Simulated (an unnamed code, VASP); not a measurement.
## TlCl: VASP beside the unnamed code

File POSCAR:

```
TlCl
1.0
    0.0000000000      3.2195507644      3.2195507644
    3.2195507644      0.0000000000      3.2195507644
    3.2195507644      3.2195507644      0.0000000000
Tl Cl
1 1
Direct
    0.0000000000      0.0000000000      0.0000000000
    0.5000000000      0.5000000000      0.5000000000
```

File INCAR.step1:

```
PREC     = Accurate       # precision mode
ENCUT    = 600            # plane-wave cutoff, eV
ISMEAR   = 0              # smearing method
SIGMA    = 0.02           # smearing width, eV
LREAL    = False          # projectors in reciprocal space
LASPH    = True           # aspherical terms in the spheres
NELM     = 80             # most SCF steps
GGA      = PE             # functional
ALGO     = Normal         # electronic algorithm
EDIFF    = 1E-4           # SCF threshold, eV
LWAVE    = True           # write WAVECAR
LCHARG   = False          # write CHGCAR
```

The input INCAR.step2:

```
PREC     = Accurate       # precision mode
ENCUT    = 600            # plane-wave cutoff, eV
EDIFF    = 1E-7           # SCF threshold, eV
ISMEAR   = 0              # smearing method
SIGMA    = 0.02           # smearing width, eV
LREAL    = False          # projectors in reciprocal space
LASPH    = True           # aspherical terms in the spheres
NELM     = 80             # most SCF steps
ALGO     = Normal         # electronic algorithm
ISIF     = 3              # what is computed and relaxed
LWAVE    = False          # write WAVECAR
LCHARG   = False          # write CHGCAR
METAGGA  = R2SCAN         # meta-GGA
LMIXTAU  = True         
IBRION   = 2              # ionic algorithm
NSW      = 100            # ionic steps
EDIFFG   = -0.005         # ionic threshold
ISTART   = 1
```

Contents of KPOINTS:

```
regular mesh
0
Gamma
  6 6 6
```

Input for the unnamed code:

```yaml
crystal:
  lattice:
    - [0.0, 3.2195507644, 3.2195507644]
    - [3.2195507644, 0.0, 3.2195507644]
    - [3.2195507644, 3.2195507644, 0.0]
  atoms:
    - { symbol: Tl, position: [0.0, 0.0, 0.0] }
    - { symbol: Cl, position: [0.5, 0.5, 0.5] }
basis:
  ecutwfc: 500
kpoints:
  mp_grid: { grid: [6, 6, 6] }
hamiltonian:
  xc: r2scan
scf:
  occupations: { method: gaussian, width: 0.02 }
output:
  forces: true
  stress: true
  eigenvalues: true
  write_density: true
  write_potential: true
  elf: true
  volumetric_format: npy
relax:
  adjacent_minimum: "off"
  f_tol: 0.005
  max_steps: 80
  cell: { stress_tol: 0.05 }
```

The cell comes from a database or a generator and needn't be the stable form of this composition.

Alike in both runs: task relaxation of cell and atoms; functional r2SCAN; k mesh 6 × 6 × 6; occupations gaussian, width 0.02 eV; no spin polarisation.

```csv
,VASP,unnamed code
version,VASP 6.6.1,unnamed code
potentials or method,"VASP PAW PBE potentials, release 64 (Tl_d, Cl)","scalar-relativistic, plane waves, PAW"
plane-wave cutoff (eV),600,500
valence electrons in the cell,20,20
```

VASP gave:

| Quantity | Value |
| --- | --- |
| gap on the k mesh at the Fermi level, each at its own relaxed structure (eV) | 2.73 |
| relaxed volume (Å³/atom) | 33.33 |
| relaxed cell length with the largest relative difference (Å) | 4.551 |

Task: Which values does the unnamed code return?

Result: gap on the k mesh at the Fermi level, each at its own relaxed structure (eV): 2.72; relaxed volume (Å³/atom): 33.37; relaxed cell length with the largest relative difference (Å): 4.553.

Caveats: the PAW data sets were made with another functional, which shifts forces and pressure a little (VASP); spin-orbit coupling is left out, which as a rule narrows the gap of such compounds by several tenths of an eV. A k mesh can miss the band edges. r2SCAN opens gaps a little over a GGA but as a rule still falls short of measured ones.

Run times:

|  | VASP | unnamed code |
| --- | --- | --- |
| wall time | not given | 7.5 s |
| run on | 1 core | 1 thread |
| processor | Intel Xeon 6975P-C (Granite Rapids) | Arm Neoverse V1 |
| launch command | `mpirun -np 1 vasp_std > vasp.out` | `dft run input.yaml --threads 1 --pin off --max-ram 2048MiB --backend cpu --events-out ev --progress --plain --runs-dir out` |

Each run was timed once on a host shared with other jobs, which can slow it. The unnamed code's time covers its whole relaxation, of 2 steps. The unnamed code was a development build. These times show the scale of the cost.
